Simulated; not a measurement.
Where the states of CdTe lie

```
Cd Te
1.0
     4.62467    0.00000    0.00000
    -2.31233    4.00508    0.00000
     0.00000    0.00000   10.49998
Cd Te
3 3
Direct
  0.00000 0.49363 0.66667
  0.50637 0.50637 0.00000
  0.49363 0.00000 0.33333
  0.00000 0.49712 0.16667
  0.50288 0.50288 0.50000
  0.49712 0.00000 0.83333
```

The cell is the one relaxed in the Materials Project (mp-1492), not relaxed further here; entries there can be hypothetical.

No spin–orbit coupling, which matters for the heavy atoms here.

The calculation used DFT, PBE, all-electron LAPW, scalar-relativistic.

The runs use a Γ-centred 9×9×4 k mesh, Fermi–Dirac smearing of 0.03 eV, basis error target 0.5 meV/atom, no spin polarisation.

States per eV and cell, averaged over 0.6 eV, from -8.8 to 5.4 eV, with energies (bin centres) from the Fermi level; empty bins are left out. The partial columns, the largest 3 alone, are projections on Löwdin-orthogonalised atomic shells (those that the program's projection atoms carry: the occupied ones and, for some elements, an empty d or f shell; other empty shells have no column), summed over atoms of an element. Weights on diffuse s and p shells depend on that basis and aren't pure angular character.

```json
{"E (eV)": "-8.6", "total": "11.63", "Cd 4d": "11.23", "Te 5p": "0.36", "Cd 5s": "0.02"}
{"E (eV)": "-8.0", "total": "38.36", "Cd 4d": "36.97", "Te 5p": "0.34", "Cd 5s": "0.13"}
{"E (eV)": "-4.4", "total": "4.32", "Cd 4d": "0.10", "Te 5p": "2.50", "Cd 5s": "1.59"}
{"E (eV)": "-3.8", "total": "2.12", "Cd 4d": "0.05", "Te 5p": "1.30", "Cd 5s": "0.61"}
{"E (eV)": "-3.2", "total": "3.25", "Cd 4d": "0.05", "Te 5p": "2.20", "Cd 5s": "0.79"}
{"E (eV)": "-2.6", "total": "2.63", "Cd 4d": "0.05", "Te 5p": "2.15", "Cd 5s": "0.27"}
{"E (eV)": "-2.0", "total": "4.60", "Cd 4d": "0.09", "Te 5p": "4.02", "Cd 5s": "0.23"}
{"E (eV)": "-1.4", "total": "6.29", "Cd 4d": "0.14", "Te 5p": "5.69", "Cd 5s": "0.16"}
{"E (eV)": "-0.8", "total": "6.09", "Cd 4d": "0.14", "Te 5p": "5.57", "Cd 5s": "0.09"}
{"E (eV)": "-0.2", "total": "0.70", "Cd 4d": "0.02", "Te 5p": "0.63", "Cd 5s": "0.01"}
{"E (eV)": "0.4", "total": "0.01", "Cd 4d": "0.00", "Te 5p": "0.00", "Cd 5s": "0.01"}
{"E (eV)": "1.0", "total": "0.17", "Cd 4d": "0.00", "Te 5p": "0.06", "Cd 5s": "0.08"}
{"E (eV)": "1.6", "total": "3.00", "Cd 4d": "0.01", "Te 5p": "0.99", "Cd 5s": "1.43"}
{"E (eV)": "2.2", "total": "3.48", "Cd 4d": "0.01", "Te 5p": "1.18", "Cd 5s": "1.45"}
{"E (eV)": "2.8", "total": "3.18", "Cd 4d": "0.01", "Te 5p": "1.04", "Cd 5s": "1.11"}
{"E (eV)": "3.4", "total": "3.26", "Cd 4d": "0.00", "Te 5p": "0.37", "Cd 5s": "0.32"}
{"E (eV)": "4.0", "total": "3.49", "Cd 4d": "0.00", "Te 5p": "0.22", "Cd 5s": "0.15"}
{"E (eV)": "4.6", "total": "4.32", "Cd 4d": "0.00", "Te 5p": "0.19", "Cd 5s": "0.13"}
{"E (eV)": "5.2", "total": "3.91", "Cd 4d": "0.00", "Te 5p": "0.19", "Cd 5s": "0.15"}
```

Task: Where is the centre of the filled Cd 4d states between -14 eV and the top of the filled states?

Result: -8.18 eV from the Fermi level.

The run behind this (6 atoms in its input) took 2.6 min on 2 threads of Intel Xeon Platinum 8488C (Sapphire Rapids), with a peak memory of 1.2 GiB. Launch command: `dft run input.yaml --threads 2 --pin off --max-ram 6144MiB --backend cpu --events-out ev --progress --plain --runs-dir out`. The host was shared, and the program was a development build.
